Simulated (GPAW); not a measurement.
The system is TiAs.

```
CELL_PARAMETERS angstrom
3.65000 0.00000 0.00000
-1.82500 3.16099 0.00000
0.00000 0.00000 12.30000
ATOMIC_POSITIONS crystal
As 0.66667 0.33333 0.25000
As 0.33333 0.66667 0.75000
As 0.00000 0.00000 0.50000
As 0.00000 0.00000 0.00000
Ti 0.66667 0.33333 0.87500
Ti 0.33333 0.66667 0.37500
Ti 0.66667 0.33333 0.62500
Ti 0.33333 0.66667 0.12500
```

Base run:

```yaml
Program: GPAW 26.7.0
Functional: PBEsol
Potentials_or_basis: PAW data sets generated in the run's folder for this functional
Cutoff: 450 eV
Basis: pw
k_mesh: 7 × 7 × 2
Occupations: fermi-dirac, width 0.05 eV
Spin: no spin polarisation
```

Its results: band gap on the k mesh none (metal or under the smearing width); pressure -5.8 GPa; largest force 0.865 eV/Å.

Q: The run is repeated on the same cell with these changes: functional from PBEsol to LDA; potentials or basis from PAW data sets generated in the run's folder for this functional to the program's PAW data sets (release 1.2.1) made for this functional. What comes out?

A: Band gap on the k mesh none (metal or under the smearing width); pressure -9.0 GPa; largest force 0.835 eV/Å.

Caveats: the cutoff is short for stress and forces, so pressures can be off by a GPa or more.

Wall time of the runs with 8 atoms in the input: LDA single point, 66 s; PBEsol single point, 71 s. They ran on one thread of Arm Neoverse V2. The times give a sense of scale, and aren't a controlled comparison. The hosts were shared with other jobs.
